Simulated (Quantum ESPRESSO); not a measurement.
The system is MnAu.

```
Au Mn
1.0
     3.20776    0.00000    0.00000
     0.00000    3.20776    0.00000
     0.00000    0.00000    3.20776
Au Mn
1 1
Direct
  0.00000 0.00000 0.00000
  0.50000 0.50000 0.50000
```

The cell comes from a database or a generator and needn't be the stable form of this composition.

Base run:

```yaml
Program: Quantum ESPRESSO 7.5
Functional: PBEsol
Potentials_or_basis: GBRV 1.5 PBEsol
Cutoff: 612 eV
Density_cutoff: 4898 eV
k_mesh: 8 × 8 × 8
Occupations: fermi-dirac, width 0.05 eV
Spin: collinear spin, ferromagnetic start
Starting_moments: "[0.0, 4.0] μB"
Hubbard_terms: Au d U = 6 eV, Mn d U = 6 eV
```

Its results: band gap on the k mesh none (metal or under the smearing width); pressure 11.5 GPa; net moment 4.75 μB per cell; site moments Au +0.02; Mn +4.56 μB.

Task: The run is repeated on the same cell with these changes: hubbard terms from Au d U = 6 eV, Mn d U = 6 eV to Au d U = 1 eV, Mn d U = 1 eV. What comes out?

Result: Band gap on the k mesh none (metal or under the smearing width); pressure -2.4 GPa; net moment 4.28 μB per cell; site moments Au +0.07; Mn +4.10 μB.

Caveats: the U is typed as a test and isn't derived for this compound.

Not every run made on this cell is shown here.

Timing: of two timed runs behind this (PBEsol+U single point; inputs of 2 atoms), the shorter took 10 s of wall time and the longer 15 s, on 2 MPI ranks of AMD EPYC 9R45 (Zen 5). The hosts were shared with other jobs, which can slow a run.
